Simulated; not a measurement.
# Al₂ZnS₄: a line through an energy map, part 2 of 2


DFT PBE+D3(BJ), scalar-relativistic, plane waves, PAW. The steps go on from the part before.

## (8) Changed: xc r2scan, ecutwfc left out

Input file input.yaml:

```yaml
crystal:
  lattice:
    - [1.8221651106, 1.0520275171, 11.6368273697]
    - [-1.8221651106, 1.0520275171, 11.6368273697]
    - [0.0, -2.1040550343, 11.6368273697]
  atoms:
    - { symbol: Al, position: [0.0006658976, 0.0006658976, 0.0006658976] }
    - { symbol: Al, position: [0.2302331321, 0.2302331321, 0.2302331321] }
    - { symbol: Zn, position: [0.7715950993, 0.7715950993, 0.7715950993] }
    - { symbol: S, position: [0.1232875156, 0.1232875156, 0.1232875156] }
    - { symbol: S, position: [0.8719505341, 0.8719505341, 0.8719505341] }
    - { symbol: S, position: [0.7001316514, 0.7001316514, 0.7001316514] }
    - { symbol: S, position: [0.2945565834, 0.2945565834, 0.2945565834] }
kpoints:
  mp_grid: { grid: [12, 12, 12] }
hamiltonian:
  xc: r2scan
  dispersion: d3bj
scf:
  occupations: { method: gaussian, width: 0.03 }
output:
  forces: true
  eigenvalues: true
  stress: true
```

Started as:

```sh
> dft run input.yaml --threads 4 --pin off --max-ram 8192MiB --backend cpu --events-out ev --progress --plain --runs-dir out
```

The log of the run, cut to the lines that bear on the results:

```text
Warning: the engine holds no damping parameters fitted to this dispersion correction and functional, so the run takes those fitted to r2scan beside the three-body term, which d3bj leaves out (hamiltonian.dispersion, under Limitations)
Warning: RAYON_NUM_THREADS=4 ignored (pool sized by the plan → 4); use --threads N
[...]
Pseudopotentials: kind: paw
Pseudopotential: Al, paw, valence charge 3, recommended cutoff 500 eV (meta_gga), Al.paw
Pseudopotential: Zn, paw, valence charge 12, recommended cutoff 500 eV (meta_gga), Zn.paw
Pseudopotential: S, paw, valence charge 6, recommended cutoff 500 eV (meta_gga), S.paw
Functional definition: r2SCAN
[...]
Crystal: 7 atoms, lattice volume = 133.845 Å³
Basis set: ecut = 500 eV, 3445 PW (Γ), FFT grids on a1−a3, a2−a3, a3, exchange–correlation on 108×108×360 points (64 copies of the dense FFT grid, shifted against one another)
Bands: 28, of which v1, the nominal top of the filled ones, is band 21 counted from 1 (20 counted from 0)
Symmetry: 6 space group operations
[...]
SCF iter   8: F=-8038.321485 eV  HF=-8038.321485 eV  |F-HF|=1.04e-8  |Δ(HF+E_count)|=   2.16e-7  Δρ=4.21e-6  dr2=4.29e-8  dr2_τ=2.68e-9  ethr=2.38e-10  ⟨swp⟩=8.5  Hψ=24990  notcnv=0
[...]
SCF converged after 8 iterations
Free energy (F): -8038.321485 eV
[...]
E sigma→0 (E₀):  -8038.321485 eV
Fermi energy:    7.145981 eV
[...]
--- Forces (eV/Å), atoms counted from 1 ---
  atom   1  Al     0.00000000    -0.00000000     0.20308903
  atom   2  Al     0.00000000    -0.00000000     0.03475944
  atom   3  Zn     0.00000000     0.00000000    -0.23032498
  atom   4  S      0.00000000    -0.00000000     0.41227679
  atom   5  S      0.00000000    -0.00000000     0.10085433
  atom   6  S      0.00000000     0.00000000    -0.29777938
  atom   7  S      0.00000000     0.00000000    -0.22309300
[...]
--- Stress (GPa, compression-positive) ---
        0.663278       0.000000       0.000000
        0.000000       0.663278       0.000000
        0.000000       0.000000       0.538627
  P = ⅓ Tr σ = 0.6217 GPa (6.217 kbar)
--- Band table (eV; the first three rows and the last of 189) ---
[... band rows left out ...]
[...]
```

Run time: 18 s. Hardware: 4 threads of Intel Xeon Platinum 8488C (Sapphire Rapids), shared host; peak memory 1.2 GiB.

| run | ending | energy change | pressure (GPa) | gap (eV) | force (eV/Å) | cycles | time |
| --- | --- | --- | --- | --- | --- | --- | --- |
| step 7 | converged | - | 0.9 | 0.17 | 0.56 | 8 | 12 s |
| variant | converged | not comparable | 0.6 | 0.39 | 0.41 | 8 | 18 s |

Total energies don't compare across a change of functional; the pressure goes from 0.9 to 0.6 GPa, the gap on the mesh goes from 0.17 to 0.39 eV and the largest force goes from 0.56 to 0.41 eV/Å. The cutoff changed too. Cost: 18 s against 12 s.

## (9) The run at (0.125 Å, 9.771)

Input file input.yaml:

```yaml
crystal:
  lattice:
    - [1.8101758381, 1.0451055074, 11.7914854096]
    - [-1.8101758381, 1.0451055074, 11.7914854096]
    - [0.0, -2.0902110149, 11.7914854096]
  atoms:
    - { symbol: Al, position: [0.0006658976, 0.0006658976, 0.0006658976] }
    - { symbol: Al, position: [0.2302331321, 0.2302331321, 0.2302331321] }
    - { symbol: Zn, position: [0.7715950993, 0.7715950993, 0.7715950993] }
    - { symbol: S, position: [0.1232875156, 0.1232875156, 0.1232875156] }
    - { symbol: S, position: [0.8719505341, 0.8719505341, 0.8719505341] }
    - { symbol: S, position: [0.7001316514, 0.7001316514, 0.7001316514] }
    - { symbol: S, position: [0.2945565834, 0.2945565834, 0.2945565834] }
basis:
  ecutwfc: 520.0
kpoints:
  mp_grid: { grid: [12, 12, 12] }
hamiltonian:
  xc: pbe
  dispersion: d3bj
scf:
  occupations: { method: gaussian, width: 0.03 }
output:
  forces: true
  stress: true
  eigenvalues: true
```

Started as:

```sh
> dft run input.yaml --threads 4 --pin off --max-ram 8192MiB --backend cpu --events-out ev --progress --plain --runs-dir out
```

The log of the run, cut to the lines that bear on the results:

```text
[...]
SCF converged after 8 iterations
Free energy (F): -8010.731363 eV
[...]
E sigma→0 (E₀):  -8010.731360 eV
Entropy (-TS):   -0.000007 eV (-0.001 meV/atom)
Fermi energy:    7.149208 eV
[...]
--- Forces (eV/Å), atoms counted from 1 ---
  atom   1  Al     0.00000000    -0.00000000     0.06635810
  atom   2  Al     0.00000000    -0.00000000     0.52860033
  atom   3  Zn     0.00000000     0.00000000    -0.43802698
  atom   4  S      0.00000000    -0.00000000     0.61134106
  atom   5  S      0.00000000     0.00000000    -0.21324492
  atom   6  S      0.00000000     0.00000000    -0.21178680
  atom   7  S      0.00000000     0.00000000    -0.34325856
[...]
--- Stress (GPa, compression-positive) ---
        2.268660       0.000000       0.000000
        0.000000       2.268660       0.000000
        0.000000       0.000000      -0.977980
  P = ⅓ Tr σ = 1.1864 GPa (11.864 kbar)
--- Band table (eV; the first three rows and the last of 189) ---
  k-point 0: bands = ["-8.8468", "-8.2245", "-6.7453", "-5.9678", "-0.5328", "0.2617", "0.2617", "0.5662", "0.9027", "0.9027", "2.2541", "2.9372", "2.9396", "2.9396", "4.2558", "4.2558", "4.7329", "4.7329", "5.9511", "7.0879", "7.0879", "8.0013", "9.1022", "9.5445", "10.1579", "10.1579", "10.6691"]
[...]
```

Wall time 12 s (4 threads of Intel Xeon Platinum 8488C (Sapphire Rapids), shared host); peak memory 1.1 GiB.

Energy on the map's scale: 8.2 meV/atom.

## (10) Grid point (0.125 Å, 9.963)

input.yaml: that of step 9 with these lines changed.

```diff
@@ -2,5 +2,5 @@
   lattice:
-    - [1.8101758381, 1.0451055074, 11.7914854096]
-    - [-1.8101758381, 1.0451055074, 11.7914854096]
-    - [0.0, -2.0902110149, 11.7914854096]
+    - [1.7984962513, 1.0383622948, 11.9451325019]
+    - [-1.7984962513, 1.0383622948, 11.9451325019]
+    - [0.0, -2.0767245896, 11.9451325019]
   atoms:
```

Started as:

```sh
> dft run input.yaml --threads 4 --pin off --max-ram 8192MiB --backend cpu --events-out ev --progress --plain --runs-dir out
```

The log of the run, cut to the lines that bear on the results:

```text
Warning: RAYON_NUM_THREADS=4 ignored (pool sized by the plan → 4); use --threads N
[...]
[... 5 set-up lines as earlier in the session ...]
[...]
Crystal: 7 atoms, lattice volume = 133.845 Å³
Basis set: ecut = 520 eV, 3621 PW (Γ), FFT grids on a1−a3, a2−a3, a3, exchange–correlation on 54×54×192 points (8 copies of the dense FFT grid, shifted against one another)
Bands: 28, of which v1, the nominal top of the filled ones, is band 21 counted from 1 (20 counted from 0)
[... 2 set-up lines as earlier in the session ...]
k-points: 189 of 1728 (time reversal used)
[...]
SCF converged after 9 iterations
Free energy (F): -8010.681842 eV
[...]
E sigma→0 (E₀):  -8010.681793 eV
Entropy (-TS):   -0.000098 eV (-0.014 meV/atom)
Fermi energy:    7.171950 eV
[...]
--- Forces (eV/Å), atoms counted from 1 ---
  atom   1  Al     0.00000000     0.00000000     0.03682590
  atom   2  Al     0.00000000     0.00000000     0.88030088
  atom   3  Zn    -0.00000000    -0.00000000    -0.54986501
  atom   4  S      0.00000000     0.00000000     0.66405807
  atom   5  S      0.00000000    -0.00000000    -0.28658580
  atom   6  S      0.00000000    -0.00000000    -0.22904834
  atom   7  S      0.00000000     0.00000000    -0.51569002
[...]
--- Stress (GPa, compression-positive) ---
        3.458477       0.000000       0.000000
        0.000000       3.458477      -0.000000
        0.000000      -0.000000      -2.445405
  P = ⅓ Tr σ = 1.4905 GPa (14.905 kbar)
--- Band table (eV; the first three rows and the last of 189) ---
[... band rows left out ...]
[...]
```

Wall time 12 s (4 threads of Intel Xeon Platinum 8488C (Sapphire Rapids), shared host); peak memory 1.1 GiB.

Energy on the map's scale: 15.2 meV/atom.

## (11) Point (0.125 Å, 10.154)

input.yaml: that of step 10 with these lines changed.

```diff
@@ -2,5 +2,5 @@
   lattice:
-    - [1.7984962513, 1.0383622948, 11.9451325019]
-    - [-1.7984962513, 1.0383622948, 11.9451325019]
-    - [0.0, -2.0767245896, 11.9451325019]
+    - [1.7871123817, 1.0317898146, 12.0977976977]
+    - [-1.7871123817, 1.0317898146, 12.0977976977]
+    - [0.0, -2.0635796293, 12.0977976977]
   atoms:
@@ -26 +26,5 @@
   eigenvalues: true
+  write_density: true
+  write_potential: true
+  elf: true
+  volumetric_format: npy
```

Started as:

```sh
> dft run input.yaml --threads 4 --pin off --max-ram 8192MiB --backend cpu --events-out ev --progress --plain --runs-dir out
```

The log of the run, cut to the lines that bear on the results:

```text
[...]
SCF converged after 10 iterations
Free energy (F): -8010.605596 eV
[...]
E sigma→0 (E₀):  -8010.605451 eV
Entropy (-TS):   -0.000291 eV (-0.042 meV/atom)
Fermi energy:    7.184162 eV
[...]
--- Forces (eV/Å), atoms counted from 1 ---
  atom   1  Al     0.00000000    -0.00000000     0.00214657
  atom   2  Al     0.00000000    -0.00000000     1.19840739
  atom   3  Zn    -0.00000000     0.00000000    -0.66415067
  atom   4  S      0.00000000    -0.00000000     0.72229853
  atom   5  S     -0.00000000     0.00000000    -0.35392342
  atom   6  S     -0.00000000     0.00000000    -0.25548949
  atom   7  S      0.00000000     0.00000000    -0.64929004
[...]
--- Stress (GPa, compression-positive) ---
        4.651171       0.000000       0.000000
        0.000000       4.651171       0.000000
        0.000000       0.000000      -3.809851
  P = ⅓ Tr σ = 1.8308 GPa (18.308 kbar)
--- Band table (eV; the first three rows and the last of 189) ---
  k-point 0: bands = ["-9.0586", "-8.1821", "-6.7157", "-6.1312", "-0.5600", "0.1737", "0.1737", "0.5110", "0.8569", "0.8569", "2.0032", "2.8563", "2.8563", "2.8794", "4.5336", "4.5336", "4.9748", "4.9748", "5.7516", "7.1663", "7.1663", "8.0068", "9.2883", "9.8564", "10.1995", "10.1995", [...]
[...]
```

Wall time 18 s (4 threads of Intel Xeon Platinum 8488C (Sapphire Rapids), shared host); peak memory 1.1 GiB.

Axes a, b and c in the maps are those of this run's conventional cell (a, b, c = 3.574, 3.574, 36.293 Å).

Density in a lattice plane of the grid's cell (edges 3.57 and 36.29 Å, at 0.000 of the third edge), which holds Al and Zn and S.

Ten even steps from '0' (0.01 e/Å³) to '9' (1.15 e/Å³):
```
001210
431013
740004
212221
720002
092029
001210
000100
002520
000000
003630
000000
002420
292029
210001
012321
520002
642224
001110
001110
```
Columns run along the first of these edges and rows up along the second, over one cell in 6 and 20 even steps from the bottom left corner. Atoms in the plane (fractional): Al at (0.00, 0.00), Al at (1.00, 0.23), Zn at (1.00, 0.77), S at (1.00, 0.12), S at (1.00, 0.87), S at (1.00, 0.70), S at (0.00, 0.29).

ELF in the same plane.

Ten even steps from '0' (0.00) to '9' (0.93):
```
016761
776267
994049
116761
111111
087178
005850
003530
028982
000000
015651
001110
017971
097178
651115
137773
983038
883238
015751
102130
```
Columns run along the first of these edges and rows up along the second, over one cell in 6 and 20 even steps from the bottom left corner. Atoms in the plane (fractional): Al at (0.00, 0.00), Al at (1.00, 0.23), Zn at (1.00, 0.77), S at (1.00, 0.12), S at (1.00, 0.87), S at (1.00, 0.70), S at (0.00, 0.29).

Both are smooth fields of the valence electrons: close to the nuclei they are not physical.

Maxima of ELF outside the ion cores: 0.94 beside S, off the lines to its neighbours, 0.8 Å from S; 0.92 on the S–Zn line, 0.8 Å from S; 0.91 on the S–Al line, 0.9 Å from S.

That is 26.1 meV/atom from the zero.

## (12) Point (0.125 Å, 10.346)

input.yaml: that of step 11 with these lines changed.

```diff
@@ -2,5 +2,5 @@
   lattice:
-    - [1.7871123817, 1.0317898146, 12.0977976977]
-    - [-1.7871123817, 1.0317898146, 12.0977976977]
-    - [0.0, -2.0635796293, 12.0977976977]
+    - [1.7760170928, 1.0253839466, 12.2494266916]
+    - [-1.7760170928, 1.0253839466, 12.2494266916]
+    - [0.0, -2.0507678933, 12.2494266916]
   atoms:
@@ -26,5 +26 @@
   eigenvalues: true
-  write_density: true
-  write_potential: true
-  elf: true
-  volumetric_format: npy
```

Started as:

```sh
> dft run input.yaml --threads 4 --pin off --max-ram 8192MiB --backend cpu --events-out ev --progress --plain --runs-dir out
```

The log of the run, cut to the lines that bear on the results:

```text
[...]
SCF converged after 9 iterations
Free energy (F): -8010.504716 eV
[...]
E sigma→0 (E₀):  -8010.504511 eV
Entropy (-TS):   -0.000411 eV (-0.059 meV/atom)
Fermi energy:    7.187063 eV
[...]
--- Forces (eV/Å), atoms counted from 1 ---
  atom   1  Al     0.00000000     0.00000000    -0.03612775
  atom   2  Al     0.00000000    -0.00000000     1.48355316
  atom   3  Zn     0.00000000     0.00000000    -0.78014311
  atom   4  S      0.00000000    -0.00000000     0.78552099
  atom   5  S      0.00000000     0.00000000    -0.41507544
  atom   6  S     -0.00000000     0.00000000    -0.29021467
  atom   7  S      0.00000000     0.00000000    -0.74751057
[...]
--- Stress (GPa, compression-positive) ---
        5.843892       0.000000       0.000000
        0.000000       5.843892       0.000000
        0.000000       0.000000      -5.077599
  P = ⅓ Tr σ = 2.2034 GPa (22.034 kbar)
--- Band table (eV; the first three rows and the last of 189) ---
  k-point 0: bands = ["-9.1646", "-8.1409", "-6.7030", "-6.2267", "-0.5730", "0.1051", "0.1051", "0.4631", "0.8083", "0.8083", "1.8824", "2.8306", "2.8306", "2.8486", "4.6807", "4.6807", "5.1025", "5.1025", "5.6412", "7.1833", "7.1833", "8.0086", "9.3415", "10.0220", "10.2252", "10.2252", [...]
[...]
```

It took 13 s on 4 threads of Intel Xeon Platinum 8488C (Sapphire Rapids), shared host; peak memory 1.1 GiB.

On the map this point reads 40.5 meV/atom.

## (13) Results

The summary covers parts 1 to 2.

| c/a of the conventional cell at fixed volume | step | energy (meV/atom) | slope (meV/atom per unit) | pressure (GPa) | band gap on the k-mesh (eV) | largest force on an atom (eV/Å) |
| --- | --- | --- | --- | --- | --- | --- |
| 8.813 | 3 | 41.1 | −103 | 0.55 | 0.33 | 1.89 |
| 9.005 | 4 | 24.3 | −73 | 0.53 | 0.29 | 1.30 |
| 9.196 | 5 | 12.9 | −46 | 0.60 | 0.25 | 0.77 |
| 9.388 | 6 | 6.7 | −20 | 0.73 | 0.21 | 0.52 |
| 9.579 | 7 | 5.2 | 4 | 0.93 | 0.17 | 0.56 |
| 9.771 | 9 | 8.2 | 26 | 1.19 | 0.11 | 0.61 |
| 9.963 | 10 | 15.2 | 47 | 1.49 | 0.06 | 0.88 |
| 10.154 | 11 | 26.1 | 66 | 1.83 | 0.02 | 1.20 |
| 10.346 | 12 | 40.5 | 84 | 2.20 | 0.00 | 1.48 |

Energies count from the relaxed crystal. Slopes come from the forces (and the stress, where the cell changes), not from differences of energies.

| run | outcome |
| --- | --- |
| step 8, run with xc r2scan, ecutwfc left out (against step 7) | converged; the pressure goes from 0.9 to 0.6 GPa; the gap on the mesh goes from 0.17 to 0.39 eV |

**Reading.** Along the line the energy is lowest at 9.579, 5.2 meV/atom from the zero. Energies and slopes round the minimum, fitted together, put the minimum at 9.5449, with a curvature of about 120 meV/atom per (unit)². The highest point computed, at 8.813, lies 35.9 meV/atom above the lowest. The gap on the mesh reads zero on part of the line; semilocal functionals close small gaps early. This is one cut through a surface in two coordinates; the map's lowest point lies off it. The gap on the mesh closes on part of the grid. The final runs have no spin polarisation, so no magnetic state was tried and one may lie lower.
